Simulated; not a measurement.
Geometry optimisation: input, command and trajectory.

```yaml
crystal:
  lattice:
    - [3.0919365161, 5.3553911397, 5.0742922929]
    - [-6.1838730322, 0.0, 5.0742922929]
    - [3.0919365161, -5.3553911397, 5.0742922929]
  atoms:
    - { symbol: Si, position: [0.3331939024, 0.6665272357, 0.4998605691] }
    - { symbol: Si, position: [0.6665272357, 0.9998605691, 0.8331939024] }
    - { symbol: Si, position: [0.4998605691, 0.8331939024, 0.1665272357] }
    - { symbol: Si, position: [0.4998605691, 0.3331939024, 0.6665272357] }
    - { symbol: Si, position: [0.3331939024, 0.1665272357, 0.9998605691] }
    - { symbol: Si, position: [0.6665272357, 0.4998605691, 0.3331939024] }
    - { symbol: Si, position: [0.9998605691, 0.8331939024, 0.6665272357] }
    - { symbol: Si, position: [0.8331939024, 0.6665272357, 0.9998605691] }
    - { symbol: Si, position: [0.1665272357, 0.9998605691, 0.3331939024] }
    - { symbol: Si, position: [0.8331939024, 0.1665272357, 0.4998605691] }
    - { symbol: Si, position: [0.1665272357, 0.4998605691, 0.8331939024] }
    - { symbol: Si, position: [0.9998605691, 0.3331939024, 0.1665272357] }
    - { symbol: Si, position: [0.4998605691, 0.6665272357, 0.8331939024] }
    - { symbol: Si, position: [0.8331939024, 0.9998605691, 0.1665272357] }
    - { symbol: Si, position: [0.6665272357, 0.8331939024, 0.4998605691] }
    - { symbol: Si, position: [0.6665272357, 0.3331939024, 0.9998605691] }
    - { symbol: Si, position: [0.4998605691, 0.1665272357, 0.3331939024] }
    - { symbol: Si, position: [0.8331939024, 0.4998605691, 0.6665272357] }
    - { symbol: Si, position: [0.1665272357, 0.8331939024, 0.9998605691] }
    - { symbol: Si, position: [0.9998605691, 0.6665272357, 0.3331939024] }
    - { symbol: Si, position: [0.3331939024, 0.9998605691, 0.6665272357] }
    - { symbol: Si, position: [0.9998605691, 0.1665272357, 0.8331939024] }
    - { symbol: Si, position: [0.3331939024, 0.4998605691, 0.1665272357] }
    - { symbol: Si, position: [0.1665272357, 0.3331939024, 0.4998605691] }
    - { symbol: C, position: [0.4584727643, 0.7918060976, 0.6251394309] }
    - { symbol: C, position: [0.7918060976, 0.1251394309, 0.9584727643] }
    - { symbol: C, position: [0.6251394309, 0.9584727643, 0.2918060976] }
    - { symbol: C, position: [0.6251394309, 0.4584727643, 0.7918060976] }
    - { symbol: C, position: [0.4584727643, 0.2918060976, 0.1251394309] }
    - { symbol: C, position: [0.7918060976, 0.6251394309, 0.4584727643] }
    - { symbol: C, position: [0.1251394309, 0.9584727643, 0.7918060976] }
    - { symbol: C, position: [0.9584727643, 0.7918060976, 0.1251394309] }
    - { symbol: C, position: [0.2918060976, 0.1251394309, 0.4584727643] }
    - { symbol: C, position: [0.9584727643, 0.2918060976, 0.6251394309] }
    - { symbol: C, position: [0.2918060976, 0.6251394309, 0.9584727643] }
    - { symbol: C, position: [0.1251394309, 0.4584727643, 0.2918060976] }
    - { symbol: C, position: [0.2918060976, 0.4584727643, 0.6251394309] }
    - { symbol: C, position: [0.6251394309, 0.7918060976, 0.9584727643] }
    - { symbol: C, position: [0.4584727643, 0.6251394309, 0.2918060976] }
    - { symbol: C, position: [0.4584727643, 0.1251394309, 0.7918060976] }
    - { symbol: C, position: [0.2918060976, 0.9584727643, 0.1251394309] }
    - { symbol: C, position: [0.6251394309, 0.2918060976, 0.4584727643] }
    - { symbol: C, position: [0.9584727643, 0.6251394309, 0.7918060976] }
    - { symbol: C, position: [0.7918060976, 0.4584727643, 0.1251394309] }
    - { symbol: C, position: [0.1251394309, 0.7918060976, 0.4584727643] }
    - { symbol: C, position: [0.7918060976, 0.9584727643, 0.6251394309] }
    - { symbol: C, position: [0.1251394309, 0.2918060976, 0.9584727643] }
    - { symbol: C, position: [0.9584727643, 0.1251394309, 0.2918060976] }
    - { symbol: Si, position: [0.0694444444, 0.0694444444, 0.0694444444] }
  host:
    lattice:
      - [3.0919365161, 0.0, 0.0]
      - [-1.545968258, 2.6776955698, 0.0]
      - [0.0, 0.0, 5.0742922929]
    atoms:
      - { symbol: Si, position: [0.3333333333, 0.6666666667, 0.4995817072] }
      - { symbol: Si, position: [0.6666666667, 0.3333333333, 0.9995817072] }
      - { symbol: C, position: [0.3333333333, 0.6666666667, 0.8754182928] }
      - { symbol: C, position: [0.6666666667, 0.3333333333, 0.3754182928] }
basis:
  ecutwfc: 420
  xc_grid: 2
kpoints:
  mp_grid: { grid: [2, 2, 2], shift: [0.5, 0.5, 0.5] }
hamiltonian:
  xc: pbe
scf:
  occupations: { method: gaussian, width: 0.01 }
output:
  forces: true
  stress: false
  eigenvalues: true
  charged_corrections:
    defect_position: [0.06944444, 0.06944444, 0.06944444]
    epsilon: [[10.2148, 0.0, 0.0], [0.0, 10.2148, 0.0], [0.0, 0.0, 11.3838]]
  write_density: true
  write_potential: true
  elf: true
  volumetric_format: npy
relax:
  adjacent_minimum: "off"
  f_tol: 0.025
  max_steps: 45
```

```bash
dft run input.yaml --threads 4 --pin off --max-ram 6144MiB --backend cpu --events-out ev --progress --plain --runs-dir out
```

Level of theory: DFT PBE, scalar-relativistic, plane waves, PAW.

The cell holds a point defect: Si interstitial, neutral.

Of 6 frames 4 are shown, positions in Å and forces in eV/Å; the SCF threshold varies from step to step.

```xyz
49
Lattice="3.0919 5.3554 5.0743 -6.1839 0.0000 5.0743 3.0919 -5.3554 5.0743" Properties=species:S:1:pos:R:3:forces:R:3 pbc="T T T" step=1 free_energy_over_end_meV_per_atom=59.02
Si   -1.5460   -0.8926    7.6093   -0.0348    0.0165    0.1277
Si   -1.5460   -0.8926   12.6836   -0.0541   -0.0523   -0.1530
Si   -3.0919    1.7851    7.6093    1.0191    0.5579    0.4370
Si    1.5460   -0.8926    7.6093    0.0031   -0.0384    0.1277
Si    3.0919   -3.5703    7.6093   -0.0087    2.9349    2.4141
Si    0.0000    1.7851    7.6093    0.0317    0.0219    0.1277
Si    0.0000    1.7851   12.6836   -0.0182    0.0730   -0.1530
Si    1.5460   -0.8926   12.6836    0.0723   -0.0207   -0.1530
Si   -4.6379   -0.8926    7.6093    2.5461   -1.4599    2.4141
Si    3.0919    1.7851    7.6093   -0.0264   -1.1615    0.4370
Si    0.0000   -3.5703    7.6093   -0.9927    0.6036    0.4370
Si    1.5460    4.4628    7.6093   -2.5374   -1.4750    2.4141
Si    0.0000   -1.7851   10.1465    0.0236    0.1474    0.0113
Si   -3.0919    3.5703   10.1465    0.0187   -3.9682   -3.4062
Si   -1.5460    0.8926   10.1465    0.1159   -0.0941    0.0113
Si    3.0919   -1.7851   10.1465   -0.2686    0.0768   -0.0050
Si    1.5460    0.8926    5.0722    0.0238   -0.0182    0.2179
Si    1.5460    0.8926   10.1465   -0.1394   -0.0533    0.0113
Si   -1.5460   -4.4628   10.1465    3.4272    2.0003   -3.4062
Si    0.0000    3.5703   10.1465    0.0678   -0.2711   -0.0050
Si   -3.0919   -1.7851   10.1465    0.2009    0.1942   -0.0050
Si    4.6379    0.8926   10.1465   -3.4459    1.9679   -3.4062
Si   -1.5460    0.8926    5.0722    0.0039    0.0298    0.2179
Si    0.0000   -1.7851    5.0722   -0.0277   -0.0115    0.2179
C    -1.5460   -0.8926    9.5164   -0.0244   -0.0603   -0.0408
C     4.6379   -0.8926    9.5164   -0.7241   -0.4317   -0.4232
C    -3.0919    1.7851    9.5164   -0.1476   -0.1189   -0.0916
C     1.5460   -0.8926    9.5164    0.0644    0.0090   -0.0408
C     0.0000    1.7851    4.4421    0.0527   -0.2442   -0.4198
C     0.0000    1.7851    9.5164   -0.0400    0.0513   -0.0408
C    -3.0919   -3.5703    9.5164   -0.0118    0.8430   -0.4232
C    -1.5460    4.4628    9.5164    0.7360   -0.4112   -0.4232
C     1.5460   -0.8926    4.4421   -0.2378    0.0764   -0.4198
C     3.0919    1.7851    9.5164   -0.0291    0.1873   -0.0916
C     0.0000   -3.5703    9.5164    0.1768   -0.0684   -0.0916
C    -1.5460   -0.8926    4.4421    0.1851    0.1678   -0.4198
C     0.0000   -1.7851    6.9793    0.1068   -0.1156   -0.1372
C     0.0000   -1.7851   12.0536   -0.1212   -0.1390    0.0783
C    -1.5460    0.8926    6.9793   -0.1535   -0.0347   -0.1372
C     3.0919   -1.7851    6.9793   -0.0406   -0.2701   -0.2316
C    -4.6379    0.8926    6.9793   -0.0524   -0.0217   -0.1810
C     1.5460    0.8926    6.9793    0.0467    0.1503   -0.1372
C     1.5460    0.8926   12.0536    0.1810   -0.0355    0.0783
C     0.0000    3.5703    6.9793    0.2542    0.0998   -0.2316
C    -3.0919   -1.7851    6.9793   -0.2136    0.1702   -0.2316
C    -1.5460    0.8926   12.0536   -0.0598    0.1745    0.0783
C     1.5460   -4.4628    6.9793    0.0450   -0.0346   -0.1810
C     3.0919    3.5703    6.9793    0.0074    0.0562   -0.1810
Si    0.0000    0.0000    1.0571    0.0000    0.0000    5.4090
49
Lattice="3.0919 5.3554 5.0743 -6.1839 0.0000 5.0743 3.0919 -5.3554 5.0743" Properties=species:S:1:pos:R:3:forces:R:3 pbc="T T T" step=3 free_energy_over_end_meV_per_atom=3.16
Si   -1.5241   -0.8971    7.6182    0.0194    0.0300   -0.0438
Si   -1.5520   -0.8775   12.6629    0.0243   -0.0123    0.0263
Si   -3.0587    1.7910    7.6088   -0.2498   -0.1868   -0.0523
Si    1.5389   -0.8713    7.6182   -0.0357    0.0018   -0.0438
Si    3.0917   -3.4147    7.7183   -0.0056   -0.0338   -0.1315
Si   -0.0149    1.7684    7.6182    0.0163   -0.0318   -0.0438
Si    0.0160    1.7828   12.6629   -0.0228   -0.0149    0.0263
Si    1.5359   -0.9053   12.6629   -0.0015    0.0272    0.0263
Si   -4.5031   -0.9701    7.7183   -0.0265    0.0217   -0.1315
Si    3.0804    1.7534    7.6088   -0.0368    0.3097   -0.0523
Si   -0.0217   -3.5444    7.6088    0.2867   -0.1230   -0.0523
Si    1.4114    4.3849    7.7183    0.0321    0.0121   -0.1315
Si    0.0062   -1.7721   10.1462    0.0242   -0.0007    0.0246
Si   -3.0978    3.5015   10.0275    0.0104    0.4701   -0.0006
Si   -1.5378    0.8807   10.1462   -0.0127   -0.0206    0.0246
Si    3.0716   -1.7716   10.1485    0.1175    0.0344    0.0556
Si    1.5445    0.8907    5.0895    0.0022   -0.0435   -0.0436
Si    1.5316    0.8914   10.1462   -0.0115    0.0213    0.0246
Si   -1.4834   -4.4335   10.0275   -0.4123   -0.2260   -0.0006
Si   -0.0015    3.5459   10.1485   -0.0885    0.0846    0.0556
Si   -3.0701   -1.7743   10.1485   -0.0290   -0.1190    0.0556
Si    4.5813    0.9321   10.0275    0.4019   -0.2441   -0.0006
Si   -1.5436    0.8923    5.0895    0.0365    0.0237   -0.0436
Si   -0.0009   -1.7829    5.0895   -0.0387    0.0198   -0.0436
C    -1.5350   -0.8955    9.5137    0.0049    0.0458   -0.0203
C     4.5947   -0.9083    9.4735   -0.0860   -0.0655   -0.1251
C    -3.0955    1.7307    9.4879    0.0549   -0.0005    0.0454
C     1.5430   -0.8816    9.5137   -0.0421   -0.0186   -0.0203
C     0.0010    1.7929    4.4779   -0.0222   -0.0894   -0.0089
C    -0.0080    1.7771    9.5137    0.0372   -0.0272   -0.0203
C    -3.0839   -3.5250    9.4735   -0.0138    0.1072   -0.1251
C    -1.5107    4.4333    9.4735    0.0997   -0.0417   -0.1251
C     1.5522   -0.8973    4.4779   -0.0664    0.0640   -0.0089
C     3.0466    1.8154    9.4879   -0.0279   -0.0472    0.0454
C     0.0489   -3.5461    9.4879   -0.0270    0.0478    0.0454
C    -1.5532   -0.8956    4.4779    0.0886    0.0255   -0.0089
C     0.0164   -1.7835    6.9744   -0.0307    0.0459    0.0325
C    -0.0166   -1.7933   12.0471    0.0456    0.0422   -0.0080
C    -1.5528    0.8776    6.9744    0.0551    0.0036    0.0325
C     3.0845   -1.7369    6.9659    0.0218   -0.0519   -0.0977
C    -4.6434    0.8879    6.9850    0.1028    0.0373   -0.0665
C     1.5364    0.9059    6.9744   -0.0244   -0.0496    0.0325
C     1.5614    0.8823   12.0471   -0.0594    0.0184   -0.0080
C    -0.0380    3.5398    6.9659    0.0341    0.0448   -0.0977
C    -3.0465   -1.8028    6.9659   -0.0559    0.0071   -0.0977
C    -1.5448    0.9110   12.0471    0.0138   -0.0606   -0.0080
C     1.5528   -4.4653    6.9850   -0.0837    0.0704   -0.0665
C     3.0907    3.5774    6.9850   -0.0191   -0.1077   -0.0665
Si    0.0000    0.0000    1.2386    0.0000    0.0000    1.2416
49
Lattice="3.0919 5.3554 5.0743 -6.1839 0.0000 5.0743 3.0919 -5.3554 5.0743" Properties=species:S:1:pos:R:3:forces:R:3 pbc="T T T" step=4 free_energy_over_end_meV_per_atom=1.09
Si   -1.5233   -0.8963    7.6127    0.0262    0.0086    0.0127
Si   -1.5512   -0.8782   12.6538    0.0248    0.0205    0.0038
Si   -3.0659    1.7867    7.6098   -0.1068   -0.0565    0.0362
Si    1.5379   -0.8710    7.6127   -0.0205    0.0184    0.0127
Si    3.0917   -3.3983    7.7294   -0.0059   -0.1153   -0.1788
Si   -0.0146    1.7674    7.6127   -0.0057   -0.0270    0.0127
Si    0.0151    1.7825   12.6538    0.0053   -0.0317    0.0038
Si    1.5361   -0.9043   12.6538   -0.0301    0.0112    0.0038
Si   -4.4889   -0.9783    7.7294   -0.0970    0.0627   -0.1788
Si    3.0802    1.7618    7.6098    0.0044    0.1207    0.0362
Si   -0.0144   -3.5485    7.6098    0.1024   -0.0642    0.0362
Si    1.3972    4.3766    7.7294    0.1028    0.0526   -0.1788
Si    0.0031   -1.7734   10.1438    0.0185   -0.0406   -0.0243
Si   -3.0957    3.5285   10.0262   -0.0040    0.4037    0.0949
Si   -1.5374    0.8840   10.1438   -0.0445    0.0043   -0.0243
Si    3.0761   -1.7705   10.1452    0.0089    0.0199    0.0050
Si    1.5473    0.8933    5.0893    0.0616    0.0140   -0.0406
Si    1.5343    0.8894   10.1438    0.0259    0.0364   -0.0243
Si   -1.5080   -4.4452   10.0262   -0.3476   -0.2053    0.0949
Si   -0.0047    3.5492   10.1452   -0.0217   -0.0022    0.0050
Si   -3.0714   -1.7787   10.1452    0.0128   -0.0177    0.0050
Si    4.6037    0.9167   10.0262    0.3516   -0.1984    0.0949
Si   -1.5472    0.8934    5.0893   -0.0429    0.0464   -0.0406
Si   -0.0001   -1.7866    5.0893   -0.0187   -0.0604   -0.0406
C    -1.5374   -0.8926    9.5091   -0.0120    0.0170   -0.0067
C     4.5912   -0.9131    9.4587    0.0074   -0.0002   -0.0065
C    -3.0930    1.7451    9.4924    0.0119   -0.0089    0.0272
C     1.5417   -0.8851    9.5091   -0.0087   -0.0189   -0.0067
C    -0.0003    1.7911    4.4811   -0.0243   -0.0231    0.0247
C    -0.0044    1.7777    9.5091    0.0207    0.0019   -0.0067
C    -3.0863   -3.5196    9.4587   -0.0038   -0.0063   -0.0065
C    -1.5049    4.4327    9.4587   -0.0035    0.0065   -0.0065
C     1.5513   -0.8953    4.4811   -0.0079    0.0326    0.0247
C     3.0578    1.8061    9.4924   -0.0137   -0.0059    0.0272
C     0.0352   -3.5512    9.4924    0.0017    0.0148    0.0272
C    -1.5510   -0.8958    4.4811    0.0322   -0.0095    0.0247
C     0.0167   -1.7849    6.9738   -0.0218    0.0249    0.0196
C    -0.0161   -1.7950   12.0427    0.0237    0.0291   -0.0071
C    -1.5542    0.8780    6.9738    0.0325    0.0065    0.0196
C     3.0848   -1.7362    6.9567    0.0029   -0.0114   -0.0119
C    -4.6414    0.8881    6.9969    0.0907    0.0489   -0.1362
C     1.5374    0.9070    6.9738   -0.0107   -0.0314    0.0196
C     1.5626    0.8835   12.0427   -0.0371    0.0060   -0.0071
C    -0.0389    3.5396    6.9567    0.0084    0.0082   -0.0119
C    -3.0460   -1.8035    6.9567   -0.0113    0.0032   -0.0119
C    -1.5464    0.9115   12.0427    0.0134   -0.0351   -0.0071
C     1.5516   -4.4637    6.9969   -0.0877    0.0541   -0.1362
C     3.0898    3.5755    6.9969   -0.0030   -0.1030   -0.1362
Si    0.0000    0.0000    1.3099    0.0000    0.0000    0.5670
49
Lattice="3.0919 5.3554 5.0743 -6.1839 0.0000 5.0743 3.0919 -5.3554 5.0743" Properties=species:S:1:pos:R:3:forces:R:3 pbc="T T T" step=6 free_energy_over_end_meV_per_atom=0.00
Si   -1.5213   -0.8947    7.6093    0.0065    0.0037    0.0059
Si   -1.5483   -0.8761   12.6493   -0.0009    0.0046   -0.0023
Si   -3.0671    1.7919    7.6196    0.0091    0.0003   -0.0040
Si    1.5355   -0.8702    7.6093   -0.0065    0.0038    0.0059
Si    3.0894   -3.3869    7.7252   -0.0043   -0.0049    0.0036
Si   -0.0142    1.7649    7.6093   -0.0001   -0.0075    0.0059
Si    0.0155    1.7789   12.6493    0.0045   -0.0016   -0.0023
Si    1.5329   -0.9028   12.6493   -0.0036   -0.0031   -0.0023
Si   -4.4778   -0.9821    7.7252   -0.0021    0.0062    0.0036
Si    3.0854    1.7602    7.6196   -0.0043   -0.0080   -0.0040
Si   -0.0183   -3.5522    7.6196   -0.0048    0.0078   -0.0040
Si    1.3884    4.3689    7.7252    0.0064   -0.0013    0.0036
Si   -0.0004   -1.7795   10.1397    0.0002   -0.0071   -0.0097
Si   -3.0958    3.5674   10.0396   -0.0011    0.0074   -0.0022
Si   -1.5409    0.8901   10.1397   -0.0062    0.0034   -0.0097
Si    3.0751   -1.7697   10.1396   -0.0153   -0.0068    0.0058
Si    1.5529    0.9008    5.0856    0.0094    0.0059   -0.0020
Si    1.5413    0.8894   10.1397    0.0060    0.0037   -0.0097
Si   -1.5416   -4.4647   10.0396   -0.0059   -0.0046   -0.0022
Si   -0.0050    3.5480   10.1396    0.0135   -0.0099    0.0058
Si   -3.0702   -1.7783   10.1396    0.0018    0.0167    0.0058
Si    4.6373    0.8973   10.0396    0.0070   -0.0028   -0.0022
Si   -1.5565    0.8944    5.0856   -0.0098    0.0052   -0.0020
Si    0.0037   -1.7952    5.0856    0.0004   -0.0111   -0.0020
C    -1.5387   -0.8885    9.5050   -0.0030   -0.0020    0.0033
C     4.5908   -0.9133    9.4534    0.0180    0.0065    0.0020
C    -3.0919    1.7669    9.5001    0.0007    0.0102    0.0006
C     1.5389   -0.8883    9.5050    0.0033   -0.0016    0.0033
C    -0.0051    1.7907    4.4772    0.0025    0.0027   -0.0027
C    -0.0001    1.7768    9.5050   -0.0003    0.0036    0.0033
C    -3.0863   -3.5191    9.4534   -0.0034   -0.0189    0.0020
C    -1.5045    4.4324    9.4534   -0.0147    0.0124    0.0020
C     1.5533   -0.8909    4.4772    0.0011   -0.0035   -0.0027
C     3.0761    1.7943    9.5001    0.0085   -0.0057    0.0006
C     0.0158   -3.5611    9.5001   -0.0092   -0.0045    0.0006
C    -1.5482   -0.8997    4.4772   -0.0036    0.0008   -0.0027
C     0.0156   -1.7872    6.9733   -0.0002    0.0023    0.0015
C    -0.0158   -1.7934   12.0384    0.0002    0.0022    0.0031
C    -1.5556    0.8801    6.9733    0.0021   -0.0010    0.0015
C     3.0854   -1.7313    6.9500   -0.0007   -0.0004    0.0064
C    -4.6297    0.8958    6.9905   -0.0061   -0.0027   -0.0086
C     1.5399    0.9071    6.9733   -0.0019   -0.0013    0.0015
C     1.5610    0.8830   12.0384   -0.0020   -0.0009    0.0031
C    -0.0434    3.5377    6.9500    0.0007   -0.0004    0.0064
C    -3.0420   -1.8064    6.9500    0.0000    0.0008    0.0064
C    -1.5452    0.9104   12.0384    0.0018   -0.0013    0.0031
C     1.5391   -4.4573    6.9905    0.0054   -0.0040   -0.0086
C     3.0906    3.5615    6.9905    0.0008    0.0067   -0.0086
Si    0.0000    0.0000    1.3877    0.0000    0.0000   -0.0028
```

The run took 54 s on 4 threads of Arm Neoverse V1, on a shared host, peak memory 1 GiB.